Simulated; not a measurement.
## Field gradients of YbH4N2 from run to run

Cell of run 1: a refined structure from the COD, taken as it stands.

Space group I4_1/amd:1 (No. 141); a = 5.1960, c = 10.4129 Å.

| site | Wyckoff | site symmetry | x | y | z |
| --- | --- | --- | --- | --- | --- |
| Yb | 4a | -4m2 | 0.0000 | 0.0000 | 0.0000 |
| H | 16h | .m. | 0.1570 | 0.0000 | 0.3079 |
| N | 8e | 2mm. | 0.0000 | 0.0000 | 0.2481 |

One atom of each set is listed; the run and its k-mesh use a cell of 14 atoms with edges of 6.37, 6.37, 6.37 Å.

Relaxed positions (PBE, cell held):

Yb (0.0000, 0.0000, 0.0000)
H (0.1569, 0.0000, 0.2950)
N (0.0000, 0.0000, 0.2342)

All runs are DFT with the program (plane waves and PAW, scalar-relativistic unless spin–orbit coupling is named, Γ-centred meshes, Fermi–Dirac smearing where given) in this cell.

Run 1: PBE, gradients read without the response of the cores, atoms as given; 420 eV, 9×9×9 k-points, smearing 0.05 eV.
Run 2: PBE, gradients read without the response of the cores, atoms relaxed; 420 eV, 9×9×9 k-points, smearing 0.05 eV.
Run 3: r2SCAN, gradients read without the response of the cores, at the relaxed atoms; 500 eV, 9×9×9 k-points, smearing 0.05 eV.

Question: What does each run give, and what moves the gradients most?

Answer: 

| run | Yb V_zz (η) | H V_zz (η) | N V_zz (η) |
| --- | --- | --- | --- |
| 1 | 0.005 (0.00) | 3.72 (0.09) | -6.71 (0.87) |
| 2 | -16.12 (0.00) | 3.54 (0.08) | -6.66 (0.93) |
| 3 | -15.87 (0.00) | 3.51 (0.09) | -7.11 (0.91) |

V_zz in 10²¹ V/m². Against run 1, the gradient tensors on these sites move by at most 16.12 in run 2 (Yb), 15.87 in run 3 (Yb). Taken one at a time, the positions of the atoms (as given or relaxed) move the tensors on these sites by up to 16.12 (largest principal value of the change, on Yb), the functional (r2SCAN with its higher cutoff) by 0.45 (N).

Semilocal functionals can leave a metal where correlation in the d or f shell opens a gap in the real compound, and that would change the values at and beside Yb. Without spin–orbit coupling the gradients at and beside Yb can be off by some per cent, at some sites by more. In runs 1, 2, 3 there is no gap above 0.1 eV, so the gradients can move by 10 % or more with the k-mesh. In runs 1, 3 the atoms aren't at the calculated equilibrium (largest force 0.86, 0.28 eV/Å).

Time and hardware: 3 timed runs behind this (inputs of 14 atoms) needed 34 s to 2.4 min of wall time each, on one thread of Intel Xeon Platinum 8488C (Sapphire Rapids). Launch command: `dft run input.yaml --threads 1 --pin off --max-ram 3072MiB --backend cpu --events-out ev --progress --plain --runs-dir out`. The hosts were shared with other jobs. The program was a development build.
